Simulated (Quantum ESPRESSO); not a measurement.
# HfB (Fm-3m) in Quantum ESPRESSO: reference runs

Aim: a first look at HfB with PBE, on the cell as given and on a disturbed one.

Program: Quantum ESPRESSO 7.5. These are calculated values, not measurements. Logs are shortened: lines on timing, memory, paths and dates and some standing lists are left out, and cuts for length are marked.

## (1) Starting point

The structure is cubic, space group Fm-3m (No. 225). Conventional cell: a = 4.620 Å, b = 4.620 Å, c = 4.620 Å, α = 90.00°, β = 90.00°, γ = 90.00°. Around Hf (site symmetry m-3m) lie 6 B at 2.31 Å. B (site symmetry m-3m) has 6 Hf at 2.31 Å as nearest neighbours.

## (2) Single point, PBE

The input, pw.in:

```
&CONTROL
  calculation = 'scf'
  prefix = 'pwscf'
  outdir = './tmp'
  pseudo_dir = './pseudo'
  tprnfor = .true.
  tstress = .true.
  disk_io = 'low'
/
&SYSTEM
  ibrav = 0
  nat = 2
  ntyp = 2
  ecutwfc = 60
  ecutrho = 440
  nbnd = 13
  occupations = 'smearing'
  smearing = 'fd'
  degauss = 0.00367493
/
&ELECTRONS
  conv_thr = 4d-10
  electron_maxstep = 120
  mixing_beta = 0.5
/
ATOMIC_SPECIES
Hf   178.4900 Hf-sp.oncvpsp.upf
B     10.8100 b_pbe_v1.4.uspp.F.UPF
CELL_PARAMETERS angstrom
   0.0000000000    2.3100000000    2.3100000000
   2.3100000000    0.0000000000    2.3100000000
   2.3100000000    2.3100000000    0.0000000000
ATOMIC_POSITIONS crystal
Hf     0.5000000000    0.5000000000    0.5000000000
B      0.0000000000    0.0000000000    0.0000000000
K_POINTS automatic
10 10 10 0 0 0
```

The input, pp_density.in:

```
&INPUTPP
  prefix = 'pwscf'
  outdir = './tmp'
  filplot = 'density.dat'
  plot_num = 0
/
&PLOT
  nfile = 1
  filepp(1) = 'density.dat'
  iflag = 3
  output_format = 6
  fileout = 'density.cube'
/
```

The input, pp_potential.in:

```
&INPUTPP
  prefix = 'pwscf'
  outdir = './tmp'
  filplot = 'potential.dat'
  plot_num = 11
/
&PLOT
  nfile = 1
  filepp(1) = 'potential.dat'
  iflag = 3
  output_format = 6
  fileout = 'potential.cube'
/
```

Potentials or basis: SSSP 1.3 efficiency PBE.

Launch:

```bash
$ OMP_NUM_THREADS=1 pw.x -in pw.in > pw.out
$ OMP_NUM_THREADS=1 pp.x -in pp_density.in > pp_density.out
$ OMP_NUM_THREADS=1 pp.x -in pp_potential.in > pp_potential.out
```

pw.out:

```text
This program is part of the open-source Quantum ESPRESSO suite
     for quantum simulation of materials; please cite
[... 9 lines left out ...]
     --------------------
     sticks:   dense  smooth     PW     G-vecs:    dense   smooth      PW
     Sum        1159     637    199                25893    10417    1837

     Using Slab Decomposition

     bravais-lattice index     =            0
     lattice parameter (alat)  =       6.1734  a.u.
     unit-cell volume          =     166.3652 (a.u.)^3
     number of atoms/cell      =            2
     number of atomic types    =            2
     number of electrons       =        15.00
     number of Kohn-Sham states=           13
     kinetic-energy cutoff     =      60.0000  Ry
     charge density cutoff     =     440.0000  Ry
     scf convergence threshold =      4.0E-10
     mixing beta               =       0.5000
     number of iterations used =            8  plain     mixing
     Exchange-correlation=  SLA  PW   PBX  PBC
                           (   1   4   3   4   0   0   0)

     celldm(1)=   6.173420  celldm(2)=   0.000000  celldm(3)=   0.000000
     celldm(4)=   0.000000  celldm(5)=   0.000000  celldm(6)=   0.000000

     crystal axes: (cart. coord. in units of alat)
               a(1) = (   0.000000   0.707107   0.707107 )
               a(2) = (   0.707107   0.000000   0.707107 )
               a(3) = (   0.707107   0.707107   0.000000 )

     reciprocal axes: (cart. coord. in units 2 pi/alat)
               b(1) = ( -0.707107  0.707107  0.707107 )
               b(2) = (  0.707107 -0.707107  0.707107 )
               b(3) = (  0.707107  0.707107 -0.707107 )

     PseudoPot. # 1 for Hf read from file:
     Hf-sp.oncvpsp.upf
     Pseudo is Norm-conserving + core correction, Zval = 12.0
     Generated using ONCVPSP code by D. R. Hamann
     Using radial grid of 1656 points,  8 beta functions with:
                l(1) =   0
                l(2) =   0
                l(3) =   1
                l(4) =   1
                l(5) =   2
                l(6) =   2
                l(7) =   3
                l(8) =   3

     PseudoPot. # 2 for B  read from file:
     b_pbe_v1.4.uspp.F.UPF
     Pseudo is Ultrasoft + core correction, Zval =  3.0
     Generated by new atomic code, or converted to UPF format
     Using radial grid of  781 points,  4 beta functions with:
                l(1) =   0
                l(2) =   0
                l(3) =   1
                l(4) =   1
     Q(r) pseudized with  8 coefficients,  rinner =    1.100   1.100   1.100

     atomic species   valence    mass     pseudopotential
     Hf               12.00   178.49000     Hf( 1.00)
     B                 3.00    10.81000     B ( 1.00)

     48 Sym. Ops., with inversion, found

   Cartesian axes

     site n.     atom                  positions (alat units)
         1        Hf     tau(   1) = (   0.7071068   0.7071068   0.7071068  )
         2        B      tau(   2) = (   0.0000000   0.0000000   0.0000000  )

     number of k points=    47  Fermi-Dirac smearing, width (Ry)=  0.0037
                       cart. coord. in units 2pi/alat
        k(    1) = (   0.0000000   0.0000000   0.0000000), wk =   0.0020000
        k(    2) = (   0.0707107   0.0707107  -0.0707107), wk =   0.0160000
        k(    3) = (   0.1414214   0.1414214  -0.1414214), wk =   0.0160000
        k(    4) = (   0.2121320   0.2121320  -0.2121320), wk =   0.0160000
        k(    5) = (   0.2828427   0.2828427  -0.2828427), wk =   0.0160000
        k(    6) = (  -0.3535534  -0.3535534   0.3535534), wk =   0.0080000
[... 39 lines left out ...]
        k(   46) = (  -0.0707107  -0.3535534   0.6363961), wk =   0.0480000
        k(   47) = (  -0.7071068   0.2828427   0.0000000), wk =   0.0240000

     Dense  grid:    25893 G-vectors     FFT dimensions: (  45,  45,  45)

     Smooth grid:    10417 G-vectors     FFT dimensions: (  32,  32,  32)

     Initial potential from superposition of free atoms

     starting charge      14.9979, renormalised to      15.0000
     Starting wfcs are   14 randomized atomic wfcs

     Self-consistent Calculation

     iteration #  1     ecut=    60.00 Ry     beta= 0.50
     Davidson diagonalization with overlap
     ethr =  1.00E-02,  avg # of iterations =  3.1

     total energy              =    -119.20449607 Ry
     estimated scf accuracy    <       0.19921951 Ry

     iteration #  2     ecut=    60.00 Ry     beta= 0.50
     Davidson diagonalization with overlap
     ethr =  1.33E-03,  avg # of iterations =  2.2

     total energy              =    -119.25817771 Ry
     estimated scf accuracy    <       0.00765454 Ry

     iteration #  3     ecut=    60.00 Ry     beta= 0.50
     Davidson diagonalization with overlap
     ethr =  5.10E-05,  avg # of iterations =  2.9

     total energy              =    -119.25943927 Ry
     estimated scf accuracy    <       0.00052608 Ry

     iteration #  4     ecut=    60.00 Ry     beta= 0.50
     Davidson diagonalization with overlap
     ethr =  3.51E-06,  avg # of iterations =  3.5

     total energy              =    -119.25949506 Ry
     estimated scf accuracy    <       0.00022557 Ry

     iteration #  5     ecut=    60.00 Ry     beta= 0.50
     Davidson diagonalization with overlap
     ethr =  1.50E-06,  avg # of iterations =  2.1

     total energy              =    -119.25954237 Ry
     estimated scf accuracy    <       0.00000028 Ry

     iteration #  6     ecut=    60.00 Ry     beta= 0.50
     Davidson diagonalization with overlap
     ethr =  1.89E-09,  avg # of iterations =  4.0

     total energy              =    -119.25954168 Ry
     estimated scf accuracy    <       0.00000373 Ry

     iteration #  7     ecut=    60.00 Ry     beta= 0.50
     Davidson diagonalization with overlap
     ethr =  1.89E-09,  avg # of iterations =  3.0

     total energy              =    -119.25954255 Ry
     estimated scf accuracy    <       0.00000005 Ry

     iteration #  8     ecut=    60.00 Ry     beta= 0.50
     Davidson diagonalization with overlap
     ethr =  3.53E-10,  avg # of iterations =  2.1

     total energy              =    -119.25954257 Ry
     estimated scf accuracy    <          5.3E-09 Ry

     iteration #  9     ecut=    60.00 Ry     beta= 0.50
     Davidson diagonalization with overlap
     ethr =  3.50E-11,  avg # of iterations =  1.9

     End of self-consistent calculation

          k = 0.0000 0.0000 0.0000 (  1291 PWs)   bands (ev):

   -44.9034 -13.4153 -13.4153 -13.4153   5.2888  17.0627  17.0627  17.0627
    18.8329  18.8329  18.8329  19.0820  19.0820

          k = 0.0707 0.0707-0.0707 (  1309 PWs)   bands (ev):

   -44.8991 -13.4899 -13.4229 -13.4229   5.5764  16.1546  16.6934  16.6934
    17.7938  17.7938  19.2909  21.0672  21.0672

          k = 0.1414 0.1414-0.1414 (  1324 PWs)   bands (ev):

   -44.8877 -13.6802 -13.4425 -13.4425   6.3805  14.6305  15.3975  15.3975
    18.3792  18.3792  19.7947  23.4467  23.4467

          k = 0.2121 0.2121-0.2121 (  1314 PWs)   bands (ev):

   -44.8736 -13.9063 -13.4666 -13.4666   7.5451  13.1309  14.3427  14.3427
    19.5080  19.5080  20.3406  25.9004  25.9004

          k = 0.2828 0.2828-0.2828 (  1302 PWs)   bands (ev):

   -44.8622 -14.0824 -13.4859 -13.4859   8.8580  11.7617  13.6920  13.6920
    20.7645  20.7645  21.2700  25.1195  28.0258

          k =-0.3536-0.3536 0.3536 (  1308 PWs)   bands (ev):

   -44.8578 -14.1482 -13.4933 -13.4933   9.8345  10.7996  13.4728  13.4728
    21.4076  21.4076  22.4494  23.3330  29.4241

          k = 0.1414-0.0000 0.0000 (  1299 PWs)   bands (ev):

   -44.8977 -13.4846 -13.4405 -13.4405   5.6690  16.0470  16.5822  16.6826
    16.6826  19.2426  19.7340  19.7340  22.0500

          k = 0.2121 0.0707-0.0707 (  1315 PWs)   bands (ev):

   -44.8886 -13.6263 -13.4682 -13.4540   6.2904  14.6509  15.4342  16.0580
    17.2359  19.1116  20.3637  21.6751  23.8911

          k = 0.2828 0.1414-0.1414 (  1312 PWs)   bands (ev):

   -44.8754 -13.8342 -13.4954 -13.4780   7.3176  13.3091  14.4005  15.0342
    18.1140  19.9481  20.8995  23.9126  26.0938

          k = 0.3536 0.2121-0.2121 (  1308 PWs)   bands (ev):

   -44.8631 -14.0199 -13.5116 -13.5103   8.5642  12.0343  13.7701  14.1921
    19.2293  21.0601  21.6690  25.9163  25.9746

          k =-0.2828-0.4243 0.4243 (  1307 PWs)   bands (ev):

   -44.8563 -14.1178 -13.5381 -13.5110   9.8336  10.8167  13.5513  13.7073
    20.4976  21.5012  22.2719  24.3770  27.5893

          k =-0.2121-0.3536 0.3536 (  1307 PWs)   bands (ev):

   -44.8578 -14.0961 -13.5503 -13.4937   9.4683  11.1838  13.6292  13.6906
    20.6933  21.0192  21.9809  24.8198  26.9641

          k =-0.1414-0.2828 0.2828 (  1315 PWs)   bands (ev):

   -44.8669 -13.9628 -13.5412 -13.4662   8.1679  12.4996  13.9713  14.1358
    19.3834  20.3167  21.4343  25.1430  26.5732

          k =-0.0707-0.2121 0.2121 (  1321 PWs)   bands (ev):

   -44.8801 -13.7653 -13.5120 -13.4389   6.9549  13.9541  14.7245  14.8180
    18.2231  19.6438  20.5439  23.0413  25.6858

          k = 0.0000-0.1414 0.1414 (  1311 PWs)   bands (ev):
[... 31 lines left out ...]
   -44.8578 -13.9739 -13.6804 -13.4944   9.0791  11.7509  13.7675  13.9197
    19.7039  21.4471  21.8649  24.1835  26.5027

          k = 0.0000-0.2828 0.2828 (  1326 PWs)   bands (ev):

   -44.8687 -13.8656 -13.6155 -13.4588   7.9213  12.9157  14.1223  14.1898
    18.7129  21.1865  21.3796  23.1498  27.9496

          k = 0.4243 0.0000-0.0000 (  1311 PWs)   bands (ev):

   -44.8636 -13.8654 -13.5863 -13.5863   7.7706  12.7197  14.6221  16.5569
    16.5569  20.3050  22.7319  22.7319  26.3682

          k = 0.4950 0.0707-0.0707 (  1301 PWs)   bands (ev):

   -44.8545 -13.9604 -13.6366 -13.6136   8.2278  12.6982  14.0835  16.2145
    17.0356  21.2179  22.8545  23.1260  27.3036

          k =-0.1414-0.5657 0.5657 (  1300 PWs)   bands (ev):

   -44.8477 -14.0060 -13.7202 -13.6132   8.7603  12.5884  13.7420  15.4105
    17.7192  22.1051  22.6388  23.8508  26.4618

          k =-0.0707-0.4950 0.4950 (  1303 PWs)   bands (ev):

   -44.8459 -13.9739 -13.8167 -13.5852   9.3445  12.0461  13.6320  14.6752
    18.6777  21.4312  22.5895  25.3427  25.9125

          k =-0.0000-0.4243 0.4243 (  1306 PWs)   bands (ev):

   -44.8498 -13.9411 -13.8229 -13.5399   9.6988  11.4409  13.5798  14.1630
    20.2379  20.4501  22.5538  24.1694  28.0920

          k = 0.5657-0.0000 0.0000 (  1306 PWs)   bands (ev):

   -44.8482 -14.0236 -13.6507 -13.6507   8.1440  13.2434  13.9826  16.9815
    16.9815  20.8724  22.9771  22.9771  25.8249

          k =-0.0707-0.6364 0.6364 (  1303 PWs)   bands (ev):

   -44.8439 -14.0512 -13.6986 -13.6581   8.2850  13.5761  13.7773  16.5776
    17.2013  21.8527  22.7358  22.8130  24.9961

          k = 0.0000-0.5657 0.5657 (  1302 PWs)   bands (ev):

   -44.8430 -14.0080 -13.7877 -13.6333   8.6995  13.1351  13.7410  15.6088
    17.5371  22.0966  22.8934  23.8040  24.8790

          k =-0.7071 0.0000 0.0000 (  1298 PWs)   bands (ev):

   -44.8424 -14.0823 -13.6752 -13.6752   8.1121  13.7607  13.9371  17.2345
    17.2345  21.1104  22.7885  22.7885  24.2776

          k = 0.2828 0.1414 0.0000 (  1321 PWs)   bands (ev):

   -44.8787 -13.7434 -13.5364 -13.4663   7.0096  13.6263  14.8046  15.3801
    17.5053  20.0212  21.2297  22.2845  25.6187

          k = 0.3536 0.2121-0.0707 (  1309 PWs)   bands (ev):

   -44.8663 -13.9000 -13.5938 -13.4910   8.0513  12.5971  14.0820  14.6227
    18.3262  21.0008  21.8284  23.6867  26.8947

          k =-0.2828-0.4243 0.5657 (  1311 PWs)   bands (ev):

   -44.8563 -14.0298 -13.6232 -13.5210   9.2141  11.5366  13.7065  14.1135
    19.4031  21.5115  22.0946  25.2671  25.9996

          k =-0.2121-0.3536 0.4950 (  1300 PWs)   bands (ev):

   -44.8525 -14.0793 -13.6309 -13.5352  10.1247  10.6794  13.6358  13.9129
    20.5680  20.7496  22.1776  25.6661  27.0617

          k = 0.4243 0.1414-0.0000 (  1305 PWs)   bands (ev):

   -44.8616 -13.8994 -13.6213 -13.5562   8.0988  12.5397  14.1992  15.4795
    17.4465  21.1763  22.5996  22.9718  26.9546

          k =-0.2121-0.4950 0.6364 (  1304 PWs)   bands (ev):

   -44.8525 -13.9783 -13.6894 -13.5829   8.8371  12.2140  13.7656  14.8479
    18.3026  21.9516  22.5020  23.6555  27.0554

          k =-0.1414-0.4243 0.5657 (  1298 PWs)   bands (ev):

   -44.8477 -14.0050 -13.7474 -13.5886   9.4638  11.7775  13.6462  14.4015
    19.2469  21.1738  22.4383  25.2617  26.4995

          k =-0.0707-0.3536 0.4950 (  1302 PWs)   bands (ev):

   -44.8492 -13.9806 -13.7708 -13.5626   9.6228  11.5447  13.6108  14.1920
    20.0947  20.5377  22.4198  24.6427  27.2340

          k = 0.0000-0.2828 0.4243 (  1303 PWs)   bands (ev):

   -44.8563 -13.9440 -13.7122 -13.5223   8.9691  11.9483  13.7468  14.2318
    19.0956  21.7981  22.3900  23.2737  26.9222

          k =-0.1414-0.5657 0.7071 (  1304 PWs)   bands (ev):

   -44.8477 -14.0070 -13.6893 -13.6420   8.4592  13.0470  13.7830  15.7181
    17.6974  21.9874  22.6076  22.9490  26.4574

          k =-0.0707-0.4950 0.6364 (  1302 PWs)   bands (ev):

   -44.8439 -13.9930 -13.7734 -13.6469   8.8328  13.0667  13.6605  14.9156
    18.3560  21.8770  22.6878  23.4189  25.8090

          k = 0.0000-0.4243 0.5657 (  1298 PWs)   bands (ev):

   -44.8444 -13.9112 -13.8808 -13.6133   9.3102  12.3724  13.5881  14.4770
    19.1097  21.0342  22.8629  24.1735  26.1401

          k =-0.7071 0.1414 0.0000 (  1298 PWs)   bands (ev):

   -44.8424 -14.0446 -13.7152 -13.6772   8.4115  13.6314  13.8269  15.6893
    17.8963  22.2080  22.4628  22.7942  24.9045

          k =-0.1414-0.4243 0.7071 (  1294 PWs)   bands (ev):

   -44.8462 -13.9580 -13.7895 -13.6232   9.1843  12.4521  13.5694  14.4135
    19.3098  21.1209  22.8863  23.3983  26.8145

          k =-0.0707-0.3536 0.6364 (  1300 PWs)   bands (ev):

   -44.8439 -13.9250 -13.8461 -13.6457   9.3121  12.5946  13.5721  14.1741
    20.0592  20.3688  22.6985  23.8030  26.2195

          k =-0.7071 0.2828 0.0000 (  1302 PWs)   bands (ev):

   -44.8424 -13.9446 -13.8188 -13.6806   9.0498  13.5163  13.6144  13.8546
    19.4692  21.2569  22.8035  22.8335  25.9472

     the Fermi energy is    14.8390 ev

!    total energy              =    -119.25954257 Ry
     estimated scf accuracy    <          3.8E-12 Ry
     smearing contrib. (-TS)   =      -0.00082992 Ry
     internal energy E=F+TS    =    -119.25871265 Ry

     The total energy is F=E-TS. E is the sum of the following terms:
     one-electron contribution =     -11.40383950 Ry
     hartree contribution      =      13.19820546 Ry
     xc contribution           =     -31.71780967 Ry
     ewald contribution        =     -89.33526894 Ry

     convergence has been achieved in   9 iterations

     Forces acting on atoms (cartesian axes, Ry/au):

     atom    1 type  1   force =     0.00000000    0.00000000   -0.00000000
     atom    2 type  2   force =    -0.00000000   -0.00000000    0.00000000

     Total force =     0.000000     Total SCF correction =     0.000000

     Computing stress (Cartesian axis) and pressure

          total   stress  (Ry/bohr**3)                   (kbar)     P=      306.57
   0.00208402  -0.00000000  -0.00000000          306.57       -0.00       -0.00
  -0.00000000   0.00208402  -0.00000000           -0.00      306.57       -0.00
  -0.00000000  -0.00000000   0.00208402           -0.00       -0.00      306.57

=------------------------------------------------------------------------------=
   JOB DONE.
=------------------------------------------------------------------------------=
```

Wall time 11 s (1 thread of Arm Neoverse V2, shared host); peak memory 0.08 GiB.

Results:

```
Free energy            : -1622.6087 eV
Pressure               : 30.7 GPa
Band gap on the k mesh : none (metal or under the smearing width)
```

Levels at points of the mesh, in eV from the Fermi level:
```tsv
k point	band 5	band 6	band 7	band 8	band 9	band 10	band 11	band 12
(0.00, 0.00, 0.00)	-9.55	2.22	2.22	2.22	3.99	3.99	3.99	4.24
(0.00, 0.00, -0.50)	-5.00	-4.04	-1.37	-1.37	6.57	6.57	7.61	8.49
(0.00, -0.50, -0.50)	-6.73	-1.08	-0.90	2.40	2.40	6.27	7.95	7.95
```

Caveat: the pressure on the cell as given is tens of GPa.

## (3) Single point, PBE (atoms moved at random, drawn with an rms of 0.05 Å)

pw.in, as its differences from that of step 2:

```diff
@@ -7,3 +7,3 @@
   tstress = .true.
-  disk_io = 'low'
+  disk_io = 'nowf'
 /
@@ -33,4 +33,4 @@
 ATOMIC_POSITIONS crystal
-Hf     0.5000000000    0.5000000000    0.5000000000
-B      0.0000000000    0.0000000000    0.0000000000
+Hf     0.4967940000    0.5114140000    0.5084570000
+B     -0.0096450000   -0.0053920000   -0.0071830000
 K_POINTS automatic
```

Potentials or basis: SSSP 1.3 efficiency PBE.

Launch:

```bash
$ OMP_NUM_THREADS=1 pw.x -in pw.in > pw.out
```

Wall time 96 s (1 thread of Arm Neoverse V2, shared host); peak memory 0.2 GiB.

Results (log left out):

```
Free energy            : -1622.5484 eV
Pressure               : 31.4 GPa
Largest force          : 1.161 eV/Å
Band gap on the k mesh : none (metal or under the smearing width)
```

Forces in eV/Å, atoms in the order of the input:
```
Hf  -0.829 -0.559 -0.589
B    0.829  0.559  0.589
```

Stress tensor (GPa, compression positive):
```
31.99 -0.52 -0.55
-0.52 31.09 -0.37
-0.55 -0.37 31.17
```

Levels at points of the mesh, in eV from the Fermi level:
| k point | band 4 | band 5 | band 6 | band 7 | band 8 | band 9 | band 10 | band 11 | band 12 | band 13 |
| --- | --- | --- | --- | --- | --- | --- | --- | --- | --- | --- |
| (0.00, 0.00, 0.00) | -28.28 | -9.56 | 1.95 | 2.08 | 2.15 | 3.44 | 3.65 | 4.30 | 4.72 | 4.86 |
| (0.00, 0.00, -0.50) | -28.36 | -5.03 | -4.05 | -1.37 | -1.34 | 6.52 | 6.53 | 7.57 | 8.39 | 13.46 |
| (0.00, -0.50, -0.50) | -28.54 | -6.73 | -1.16 | -0.91 | 2.35 | 2.47 | 6.29 | 7.92 | 7.92 | 9.34 |
| (0.50, 0.50, 0.50) | -28.36 | -5.09 | -4.00 | -1.41 | -1.41 | 6.54 | 6.55 | 7.61 | 8.51 | 13.88 |
| (-0.50, 0.00, 0.00) | -28.36 | -5.02 | -4.06 | -1.37 | -1.33 | 6.51 | 6.52 | 7.57 | 8.37 | 13.41 |
| (0.00, -0.50, 0.00) | -28.36 | -5.03 | -4.05 | -1.38 | -1.34 | 6.52 | 6.53 | 7.58 | 8.39 | 13.46 |
| (-0.50, 0.00, -0.50) | -28.54 | -6.73 | -1.19 | -0.91 | 2.33 | 2.51 | 6.30 | 7.92 | 7.92 | 9.38 |
| (-0.50, -0.50, 0.00) | -28.54 | -6.73 | -1.19 | -0.91 | 2.34 | 2.51 | 6.30 | 7.92 | 7.92 | 9.38 |

Spin-orbit coupling is left out, which matters for the levels of Hf.
